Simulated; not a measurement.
# Equation of state of TiAs

A database entry relaxed whole under r2SCAN (P6_3/mmc):

```xyz
8
Lattice="3.6428 0.0000 0.0000 -1.8214 3.1548 0.0000 0.0000 0.0000 12.0329" Properties=species:S:1:pos:R:3 pbc="T T T"
Ti    0.0000    2.1032    1.4156
Ti    1.8214    1.0516    7.4320
Ti    0.0000    2.1032    4.6009
Ti    1.8214    1.0516   10.6173
As    0.0000    0.0000    0.0000
As    0.0000    0.0000    6.0164
As    0.0000    2.1032    9.0247
As    1.8214    1.0516    3.0082
```

The cell was scaled uniformly, its shape held, and the atoms relaxed at each volume with plane-wave PAW DFT (r2SCAN, 500 eV, 11×11×3 Γ-centred mesh, fermi-dirac occupations of width 0.100 eV; no spin, no spin-orbit coupling). One row is withheld.

```
volume (Å³/atom)  energy over the lowest (meV/atom)  pressure (GPa)
          16.249                               26.3            8.90
          16.594                               11.0            5.62
          16.940                                  ?               ?
          17.286                                0.0            0.00
          17.632                                3.0           -2.40
          17.977                               11.0           -4.57
          18.323                               23.4           -6.52
```

Fit the pressures of the other rows to the third-order Birch-Murnaghan form.

With f = [(V₀/V)^(2/3) − 1]/2 and P = 3B₀f(1 + 2f)^(5/2)[1 + 3(B₀′ − 4)f/2], least squares gives V₀ = 17.29 Å³ an atom, B₀ = 126 GPa and B₀′ = 4.2; the rows miss the fit by less than 0.01 GPa. The slope of the energies differs from these pressures by 0.20 GPa, since they are taken to zero smearing while pressures follow the free energy.

What does the withheld row hold?

The fit gives 2.66 GPa at 16.940 Å³; the run gave 2.67 GPa and 2.5 meV an atom.

Caveats: the shape of the cell was held, so B₀ is an upper bound where the axes differ in stiffness; 0 K, fixed nuclei; the symmetry was kept, and this need not be the phase that is stable at 0 K; one mesh for all volumes; pressure is positive in compression.

Time and hardware: 8 timed runs behind this (inputs of 8 atoms) took 34 to 54 s of wall time each (median 40 s), on 2 threads of AMD EPYC 9R14 (Zen 4). Launch command: `dft run input.yaml --threads 2 --pin off --max-ram 5632MiB --backend cpu --events-out ev --progress --plain --runs-dir out`. The hosts were shared with other jobs. The program was a development build.
